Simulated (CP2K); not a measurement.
# YS (Fm-3m) in CP2K: settings compared, part 2 of 2

CP2K 2026.2.

## 3. Band structure, SCAN

ys_bands.inp reads:

```
&GLOBAL
  PROJECT ys_bands
  RUN_TYPE ENERGY_FORCE
  PRINT_LEVEL LOW
&END GLOBAL
&FORCE_EVAL
  METHOD QS
  STRESS_TENSOR ANALYTICAL
  &DFT
    BASIS_SET_FILE_NAME BASIS_MOLOPT_UZH
    POTENTIAL_FILE_NAME POTENTIAL_UZH
    &MGRID
      CUTOFF 675
      REL_CUTOFF 60
      NGRIDS 4
    &END MGRID
    &QS
      METHOD GPW
      EPS_DEFAULT 1.0E-9
    &END QS
    &KPOINTS
      SCHEME MONKHORST-PACK 8 8 8
      GAMMA_CENTERED T
      SYMMETRY T
      SYMMETRY_BACKEND SPGLIB
    &END KPOINTS
    &SCF
      SCF_GUESS ATOMIC
      EPS_SCF 1.0E-6
      MAX_SCF 100
      ADDED_MOS 13
      CHOLESKY OFF
      EPS_EIGVAL 1.0E-7
      &DIAGONALIZATION ON
        ALGORITHM STANDARD
      &END DIAGONALIZATION
      &MIXING ON
        METHOD BROYDEN_MIXING
        ALPHA 0.4
        BETA 1.5
        NBUFFER 8
      &END MIXING
      &SMEAR ON
        METHOD FERMI_DIRAC
        ELECTRONIC_TEMPERATURE [K] 1160.452
      &END SMEAR
    &END SCF
    &XC
      &XC_FUNCTIONAL
        &MGGA_X_SCAN
        &END MGGA_X_SCAN
        &MGGA_C_SCAN
        &END MGGA_C_SCAN
      &END XC_FUNCTIONAL
    &END XC
    &PRINT
      &KPOINTS ON
      &END KPOINTS
      &MULLIKEN ON
      &END MULLIKEN
      &MO ON
        ENERGIES T
        OCCUPATION_NUMBERS T
        &EACH
          QS_SCF 0
        &END EACH
        ADD_LAST NUMERIC
      &END MO
      &BAND_STRUCTURE
        FILE_NAME bands.bs
        ADDED_MOS 4
        &KPOINT_SET
          UNITS B_VECTOR
          NPOINTS 6
          SPECIAL_POINT GAMMA 0.00000000 0.00000000 0.00000000
          SPECIAL_POINT X 0.50000000 0.00000000 0.50000000
          SPECIAL_POINT W 0.50000000 0.25000000 0.75000000
          SPECIAL_POINT K 0.37500000 0.37500000 0.75000000
          SPECIAL_POINT GAMMA 0.00000000 0.00000000 0.00000000
          SPECIAL_POINT L 0.50000000 0.50000000 0.50000000
          SPECIAL_POINT U 0.62500000 0.25000000 0.62500000
          SPECIAL_POINT W 0.50000000 0.25000000 0.75000000
          SPECIAL_POINT L 0.50000000 0.50000000 0.50000000
          SPECIAL_POINT K 0.37500000 0.37500000 0.75000000
        &END KPOINT_SET
        &KPOINT_SET
          UNITS B_VECTOR
          NPOINTS 6
          SPECIAL_POINT U 0.62500000 0.25000000 0.62500000
          SPECIAL_POINT X 0.50000000 0.00000000 0.50000000
        &END KPOINT_SET
      &END BAND_STRUCTURE
    &END PRINT
  &END DFT
  &SUBSYS
    &CELL
      ABC 3.8801070404 3.8801070404 3.8801070404
      ALPHA_BETA_GAMMA 60.0000000003 59.9999999998 60.0000000001
      PERIODIC XYZ
    &END CELL
    &COORD
      SCALED
      Y   0.5000000000 0.5000000000 0.5000000000
      S   0.0000000000 0.0000000000 0.0000000000
    &END COORD
    &KIND Y
      BASIS_SET TZVP-MOLOPT-SCAN-GTH-q11
      POTENTIAL GTH-SCAN-q11
    &END KIND
    &KIND S
      BASIS_SET TZVP-MOLOPT-SCAN-GTH-q6
      POTENTIAL GTH-SCAN-q6
    &END KIND
    &PRINT
      &ATOMIC_COORDINATES ON
      &END ATOMIC_COORDINATES
      &CELL ON
      &END CELL
    &END PRINT
  &END SUBSYS
  &PRINT
    &FORCES ON
    &END FORCES
    &STRESS_TENSOR ON
    &END STRESS_TENSOR
  &END PRINT
&END FORCE_EVAL
```

Potentials or basis: POTENTIAL_UZH Y GTH-SCAN-q11, S GTH-SCAN-q6; TZVP-MOLOPT-SCAN-GTH basis.

On the command line:

```
OMP_NUM_THREADS=1 cp2k.psmp -i ys_bands.inp -o ys_bands.out
```

ys_bands.out:

```text

 CP2K| version string:                                       CP2K version 2026.2
 CP2K| Input file name                                              ys_bands.inp

 GLOBAL| Force Environment number                                              1
 GLOBAL| Basis set file name                                    BASIS_MOLOPT_UZH
 GLOBAL| Potential file name                                       POTENTIAL_UZH
 GLOBAL| MM Potential file name                                     MM_POTENTIAL
 GLOBAL| Coordinate file name                                      __STD_INPUT__
 GLOBAL| Method name                                                        CP2K
 GLOBAL| Project name                                                   ys_bands
 GLOBAL| Run type                                                   ENERGY_FORCE
 GLOBAL| FFT library                                                       FFTW3
[... 8 lines left out ...]
 GLOBAL| CPU model name                                                  UNKNOWN

 CELL| Volume [angstrom^3]:                                            41.306284
 CELL| Vector a [angstrom]:       3.880     0.000     0.000   |a| =     3.880107
 CELL| Vector b [angstrom]:       1.940     3.360     0.000   |b| =     3.880107
 CELL| Vector c [angstrom]:       1.940     1.120     3.168   |c| =     3.880107
 CELL| Angle (b,c), alpha [degree]:                                    60.000000
 CELL| Angle (a,c), beta  [degree]:                                    60.000000
 CELL| Angle (a,b), gamma [degree]:                                    60.000000
 CELL| Numerically orthorhombic:                                              NO
 CELL| Periodicity                                                           XYZ

[... 558 lines left out ...]
 KPOINTS| Number of added MOs/bands                                            4
 KPOINTS| Number of k-points in set    1                                      55
 KPOINTS| In units of b-vector [2pi/Bohr]
 KPOINTS| Special point     1       GAMMA     0.000000     0.000000     0.000000
 KPOINTS| Special point     2           X     0.500000     0.000000     0.500000
 KPOINTS| Special point     3           W     0.500000     0.250000     0.750000
 KPOINTS| Special point     4           K     0.375000     0.375000     0.750000
 KPOINTS| Special point     5       GAMMA     0.000000     0.000000     0.000000
 KPOINTS| Special point     6           L     0.500000     0.500000     0.500000
 KPOINTS| Special point     7           U     0.625000     0.250000     0.625000
 KPOINTS| Special point     8           W     0.500000     0.250000     0.750000
 KPOINTS| Special point     9           L     0.500000     0.500000     0.500000
 KPOINTS| Special point    10           K     0.375000     0.375000     0.750000
 KPOINTS| Number of k-points in set    2                                       7
 KPOINTS| In units of b-vector [2pi/Bohr]
 KPOINTS| Special point     1           U     0.625000     0.250000     0.625000
 KPOINTS| Special point     2           X     0.500000     0.000000     0.500000

 ENERGY| Total FORCE_EVAL ( QS ) energy [hartree]            -48.596468846550302

 FORCES| Atomic forces [hartree/bohr]
 FORCES|   Atom     x               y               z               |f|
 FORCES|      1  9.29022782E-15  2.10831145E-17 -1.66566505E-15   9.43839062E-15
 FORCES|      2  6.22948734E-15 -8.69693885E-16 -4.40163208E-17   6.29005703E-15
 FORCES| Sum     1.55197152E-14 -8.48610770E-16 -1.70968137E-15
 FORCES| Total atomic force                                       1.56366464E-14

 STRESS| Analytical stress tensor [bar]
 STRESS|                        x                   y                   z
 STRESS|      x        2.09027764589E+04  -8.41472726458E-01  -5.95189269252E-01
 STRESS|      y       -8.41472726458E-01   2.09038363790E+04  -2.95243624450E-01
 STRESS|      z       -5.95189269252E-01  -2.95243624450E-01   2.09040248658E+04
 STRESS| 1/3 Trace                                             2.09035459012E+04
 STRESS| Determinant                                           9.13397641026E+12

 STRESS| Eigenvectors and eigenvalues of the analytical stress tensor [bar]
 STRESS|                        1                   2                   3
 STRESS| Eigenvalues   2.09020848292E+04   2.09042395620E+04   2.09043133125E+04
 STRESS|      x           0.830370205630     -0.061801250990     -0.553774256334
 STRESS|      y           0.453497821143     -0.502507641464      0.736088171681
 STRESS|      z           0.323766965303      0.862361105133      0.389240640905
```

Wall time 3.2 min (1 thread of Arm Neoverse V2, shared host); peak memory 0.41 GiB.

What came out:

- Free energy: -1322.3772 eV
- Pressure: 2.1 GPa
- Band gap on the k mesh: none (metal or under the smearing width)
- Mulliken charges: Y +1.12; S -1.12 e

Levels at the corners of the path, in eV from the Fermi level:
```tsv
point	band 7	band 8	band 9	band 10	band 11	band 12
Γ	-3.95	-3.95	-0.18	-0.18	-0.18	0.73
X	-4.66	-4.66	-2.44	2.02	3.67	3.97
W	-5.75	-5.75	0.88	0.88	3.09	3.63
K	-5.95	-5.27	-0.63	3.10	3.32	3.71
Γ	-3.95	-3.95	-0.18	-0.18	-0.18	0.73
L	-5.80	-5.80	2.21	2.89	2.95	2.95
U	-5.95	-5.27	-0.63	3.10	3.32	3.71
W	-5.75	-5.75	0.88	0.88	3.09	3.63
L	-5.80	-5.80	2.21	2.89	2.95	2.95
K	-5.95	-5.27	-0.63	3.10	3.32	3.71
U	-5.95	-5.27	-0.63	3.10	3.32	3.71
X	-4.66	-4.66	-2.44	2.02	3.67	3.97
```

Caveat: Mulliken charges move with the basis; the basis of atomic orbitals isn't converged, which shifts pressures, moduli and gaps.

## 4. Band structure, TASK

Changes to ys_bands.inp since step 3:

```diff
@@ -14,3 +14,3 @@
       REL_CUTOFF 60
-      NGRIDS 4
+      NGRIDS 5
     &END MGRID
@@ -49,6 +49,6 @@
       &XC_FUNCTIONAL
-        &MGGA_X_SCAN
-        &END MGGA_X_SCAN
-        &MGGA_C_SCAN
-        &END MGGA_C_SCAN
+        &MGGA_X_TASK
+        &END MGGA_X_TASK
+        &LDA_C_PW
+        &END LDA_C_PW
       &END XC_FUNCTIONAL
@@ -68,2 +68,7 @@
       &END MO
+      &LOWDIN ON
+      &END LOWDIN
+      &HIRSHFELD ON
+        SHAPE_FUNCTION DENSITY
+      &END HIRSHFELD
       &BAND_STRUCTURE
@@ -73,3 +78,3 @@
           UNITS B_VECTOR
-          NPOINTS 6
+          NPOINTS 8
           SPECIAL_POINT GAMMA 0.00000000 0.00000000 0.00000000
@@ -87,3 +92,3 @@
           UNITS B_VECTOR
-          NPOINTS 6
+          NPOINTS 8
           SPECIAL_POINT U 0.62500000 0.25000000 0.62500000
```

On the command line:

```
OMP_NUM_THREADS=1 cp2k.psmp -i ys_bands.inp -o ys_bands.out
```

Run time: 2.9 min. Hardware: 1 thread of Arm Neoverse V2, shared host; peak memory 0.42 GiB.

Results (log left out):

| Quantity | Value |
| --- | --- |
| Free energy | -1325.4915 eV |
| Pressure | 8.7 GPa |
| Band gap on the k mesh | none (metal or under the smearing width) |
| Mulliken charges | Y +1.36; S -1.36 e |
| Hirshfeld charges | Y +0.28; S -0.28 e |

Levels at the corners of the path, in eV from the Fermi level:
| point | band 7 | band 8 | band 9 | band 10 | band 11 | band 12 |
| --- | --- | --- | --- | --- | --- | --- |
| Γ | -4.49 | -4.49 | -0.19 | -0.19 | -0.19 | 0.73 |
| X | -5.22 | -5.22 | -2.58 | 2.04 | 4.04 | 4.04 |
| W | -6.33 | -6.33 | 0.91 | 0.91 | 3.28 | 3.68 |
| K | -6.55 | -5.84 | -0.66 | 3.22 | 3.42 | 3.85 |
| Γ | -4.49 | -4.49 | -0.19 | -0.19 | -0.19 | 0.73 |
| L | -6.38 | -6.38 | 2.44 | 3.04 | 3.07 | 3.07 |
| U | -6.55 | -5.84 | -0.66 | 3.22 | 3.42 | 3.85 |
| W | -6.33 | -6.33 | 0.91 | 0.91 | 3.28 | 3.68 |
| L | -6.38 | -6.38 | 2.44 | 3.04 | 3.07 | 3.07 |
| K | -6.55 | -5.84 | -0.66 | 3.22 | 3.42 | 3.85 |
| U | -6.55 | -5.84 | -0.66 | 3.22 | 3.42 | 3.85 |
| X | -5.22 | -5.22 | -2.58 | 2.04 | 4.04 | 4.04 |

Caveat: Mulliken charges move with the basis; the potentials were made for another functional, which shifts forces and pressure; the basis of atomic orbitals isn't converged, which shifts pressures, moduli and gaps.

## 5. The runs side by side

```tsv
level	smearing	EPS_DEFAULT	NGRIDS	points a segment of the path (NPOINTS)	bands added on the path	gap on the mesh (eV)	pressure (GPa)
r2SCAN	fermi-dirac 0.01 eV	1.0E-10	5	8	6	none	2.2
SCAN	fermi-dirac 0.1 eV	1.0E-9	4	6	4	none	2.1
TASK	fermi-dirac 0.1 eV	1.0E-9	5	8	4	none	8.7
```

Alike in all rows: task band structure; potentials or basis POTENTIAL_UZH Y GTH-SCAN-q11, S GTH-SCAN-q6; TZVP-MOLOPT-SCAN-GTH basis; no spin polarisation; cell as given; k mesh 8 × 8 × 8.

Caveats: the basis of atomic orbitals isn't converged, which shifts pressures, moduli and gaps; the potentials were made for another functional, which shifts forces and pressure (some runs).

Total energies depend on the potentials used, so only differences within one code and one set of settings carry meaning.
